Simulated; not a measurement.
## Turning moments in FeNi (P4/mmm)

```
Fe Ni
1.0
     2.53300    2.53300    0.00000
     0.00000    0.00000    3.58200
     2.53300   -2.53300    0.00000
Fe Ni
2 2
Direct
  0.00000 0.00000 0.00000
  0.50000 0.00000 0.50000
  0.50000 0.50000 0.00000
  0.00000 0.50000 0.50000
```

Geometry: a structure as deposited in COD, repeated to hold the magnetic orders; nothing is relaxed.

Settings: LDA, 10×10×10 k mesh, Fermi–Dirac smearing of 0.08 eV. PAW means the program on its default frozen-core files. Site moments are integrated in spheres about the atoms. Start moments (μB): Fe1 2.6, Fe2 2.6, Ni3 0.7, Ni4 0.7.

The runs use spinors without spin–orbit coupling. In the held states a penalty keeps the direction of every atom that starts with a moment, the untilted ones along z, with sizes free, and the energy is taken at the target. Energies count from the run that starts parallel.

| state | ΔF PAW (meV/atom) | largest moment, PAW (μB) | size of M, PAW (μB/cell) | directions kept |
| --- | --- | --- | --- | --- |
| parallel moments on spinors | 0.0 | 2.61 | 6.48 | yes |
| Fe2 tilted by 30° from z and held | ? | 2.60 | 6.20 | yes |
| Fe2 tilted by 60° from z and held | +44.5 | 2.55 | 5.34 | yes |
| Fe2 tilted by 90° from z and held | +86.5 | 2.45 | 4.00 | yes |
| Fe2 tilted by 120° from z and held | +121.0 | 2.32 | 2.48 | yes |
| start Fe1↑ Fe2↓ Ni3↑ Ni4↑ on spinors | ? | 2.12 | 0.00 | no |

What belongs in the row "start Fe1↑ Fe2↓ Ni3↑ Ni4↑ on spinors", column "ΔF PAW (meV/atom)"?

+152.6.

What belongs in the row "Fe2 tilted by 30° from z and held", column "ΔF PAW (meV/atom)"?

+11.9.

For the state «Fe2 tilted by 120° from z and held», by PAW: Site moments (μB): Fe1 (0.00, 0.00, 2.32); Fe2 (2.00, 0.00, -1.16); Ni3 (0.00, 0.00, 0.17); Ni4 (0.00, 0.00, 0.17). Cell moment 2.48 μB.

The PAW files were made with PBE; the program remakes their cores once for the run's functional and then keeps them frozen. The runs typed with the search for lower states off end where their start leads. These are results for the start and cell typed. The real compound can order otherwise, in a larger cell, or not at all, since semilocal functionals at zero temperature often overstate magnetism. Left out because it lost a held moment or its direction: PAW, Fe2 tilted by 150° from z and held.

Run times: 6 timed runs behind this (inputs of 4 atoms) needed 2.2 to 3.5 min of wall time each (median 2.7 min), on 2 threads of Arm Neoverse V1. Launch command: `dft run input.yaml --threads 2 --pin off --max-ram 6144MiB --backend cpu --events-out ev --progress --plain --runs-dir out`. The hosts were shared, and the program was a development build.
